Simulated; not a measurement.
A crystal relaxed with r2SCAN has space group P6_3mc (No. 186) and a = 4.163 Å, c = 6.769 Å.

```
atom  site       x       y       z
  Li    2a  0.0000  0.0000  0.1545
  Xx    2b  0.3333  0.6667  0.0060
  Sb    2b  0.3333  0.6667  0.3895
```

The r2SCAN gap is indirect, 1.13 eV (Γ to M), below the direct gap of 1.50 eV at Γ. With HSE06 the valence top lies at Γ and the conduction bottom at M, 1.33 eV higher; the smallest vertical gap, at Γ, is 1.77 eV. With PBE the valence top lies at Γ and the conduction bottom at M, 0.87 eV higher; the smallest vertical gap, at Γ, is 1.27 eV. Meshes: r2SCAN 12×12×4, HSE06 6×6×2, PBE 12×12×4. r2SCAN's ε∞ is 11.4 along x and y, 12.3 along z.

Question: Which element is Xx?
A. Be
B. Mg
C. Ca
D. Ba

Answer: A. Xx is Be: a 6-atom cell of LiBeSb started from a crystallographic database. Around Li lie 3 Be at 2.60 Å and 6 Sb at 2.88–3.00 Å; around Be lie 4 Sb at 2.53–2.60 Å and 3 Li at 2.60 Å; around Sb lie 4 Be at 2.53–2.60 Å and 6 Li at 2.88–3.00 Å.

Spin-unpolarised throughout; all numbers are computed.

No spin-orbit coupling is included; it can move band edges with weight on the heavy atoms by tenths of an eV.

The meshes of the hybrids are coarse, so their gaps aren't converged to the digits shown.

Cost: 8 timed runs behind this (inputs of 6 atoms) took 7.6 s to 3.1 min of wall time each (median 19 s), on 2 threads of AMD EPYC 7R13 (Zen 3), plus one NVIDIA H100 GPU for 2 of the runs. The hosts were shared with other jobs. The program was a development build.
